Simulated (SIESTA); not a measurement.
Cu2Se (Berzelianite):

```
Se Cu
1.0
     0.00000    2.92000    2.92000
     2.92000    0.00000    2.92000
     2.92000    2.92000    0.00000
Se Cu
1 2
Cartesian
  0.0000 0.0000 0.0000
  2.9200 2.9200 2.9200
  4.3800 4.3800 4.3800
```

| Quantity | Value |
| --- | --- |
| Program | SIESTA 5.4.2 |
| Task | single point |
| Functional | PBE |
| Potentials or basis | PseudoDojo 0.4 standard (PBE files) |
| Basis | DZP (energy shift 0.002 Ry) |
| Grid cutoff | 800 Ry |
| Energy shift | 0.002 Ry |
| k mesh | 8 × 8 × 8 |
| Occupations | fermi-dirac, width 0.05 eV |
| Spin | no spin polarisation |

On this cell: pressure 0.4 GPa; largest force zero by symmetry; band gap on the k mesh none (metal or under the smearing width).

The same run follows on a disturbed copy (atoms moved at random, drawn with an rms of 0.05 Å):

```
CELL_PARAMETERS angstrom
0.00000 2.92000 2.92000
2.92000 0.00000 2.92000
2.92000 2.92000 0.00000
ATOMIC_POSITIONS crystal
Se 0.99452 0.00529 0.00032
Cu 0.49788 0.50486 0.50589
Cu 0.76971 0.73837 0.75024
```

Question: What does the disturbed cell give?

Answer: The energy (extrapolated to zero smearing) moves by +6.4 meV/atom; pressure 0.6 GPa; largest force 0.436 eV/Å; band gap on the k mesh none (metal or under the smearing width).

Forces in eV/Å, atoms in the order of the input:
```
Se  -0.130  0.185  0.019
Cu  -0.161  0.131  0.078
Cu   0.288 -0.313 -0.096
```

Stress tensor (GPa, compression positive):
```
 0.53 -0.19  0.21
-0.19  0.49  0.38
 0.21  0.38  0.66
```

Caveats: semicore shells carry a single zeta, which can move pressures by several GPa and volumes by a few percent; the basis of atomic orbitals isn't converged, which shifts pressures, moduli and gaps; the run has no spin polarisation.

Cost: of two timed runs behind this (PBE single point; inputs of 3 atoms), the shorter needed 63 s of wall time and the longer 64 s, on one thread of Arm Neoverse V1. Launch command: `siesta Cu2Se.fdf > Cu2Se.out 2>&1`. The hosts were shared with other jobs.
